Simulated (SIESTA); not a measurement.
## TaTi under changes of volume

One of the cells (17.573 Å³/atom); the others are scaled copies at fixed shape and fractional positions:

```
Ta Ti
1.0
     1.63288   -2.29749    0.00000
     1.63288    2.29749    0.00000
     0.00000    0.00000    4.68413
Ta Ti
1 1
Direct
  0.00000 0.00000 0.00000
  0.50000 0.50000 0.50000
```

The cell comes from a database or a generator and needn't be the stable form of this composition.

| Item | Value |
| --- | --- |
| Program | SIESTA 5.4.2 |
| Functional | LDA |
| Potentials or basis | PseudoDojo 0.4 standard (LDA files) |
| Basis | DZP (energy shift 0.003 Ry; two zetas on semicore shells) |
| Grid cutoff | 800 Ry |
| Energy shift | 0.003 Ry |
| k mesh | 10 × 10 × 6 |
| Occupations | fermi-dirac, width 0.05 eV |
| Spin | no spin polarisation |

```tsv
volume (Å³/atom)	energy over the lowest point (meV/atom)	pressure (GPa)
16.518	0.00	0.4
16.870	?	?
17.221	13.66	-6.2
17.573	30.68	-9.1
17.924	53.71	-11.7
18.276	82.20	-14.1
18.627	115.67	-16.3
```

What does the run at 16.870 Å³/atom give?

Energy over the lowest point 3.21 meV/atom; pressure -3.1 GPa.

Worked out: A Birch-Murnaghan fit of order 3 (a polynomial in V^(-2/3)) to the other rows has its minimum at 16.55 Å³/atom with B0 = V·E''(V) = 168 GPa and B' = 3.3 at fixed shape and positions, which overstates the stiffness. It gives 3.23 meV/atom at 16.870 Å³/atom, against the run's 3.21, and -dE/dV = -3.2 GPa, against -3.1.

Energies are extrapolated to zero smearing.

Caveats: short orbitals over semicore shells can move pressures by several GPa; the basis of atomic orbitals isn't converged, which shifts pressures, moduli and gaps.

Cost: 7 timed runs behind this (LDA single point; inputs of 2 atoms) needed 1.9 to 2.7 min of wall time each (median 2.4 min), on one thread of Intel Xeon Platinum 8375C (Ice Lake). Launch command of the longest: `siesta TaTi.fdf > TaTi.out 2>&1`. The hosts were shared with other jobs, which can slow a run.
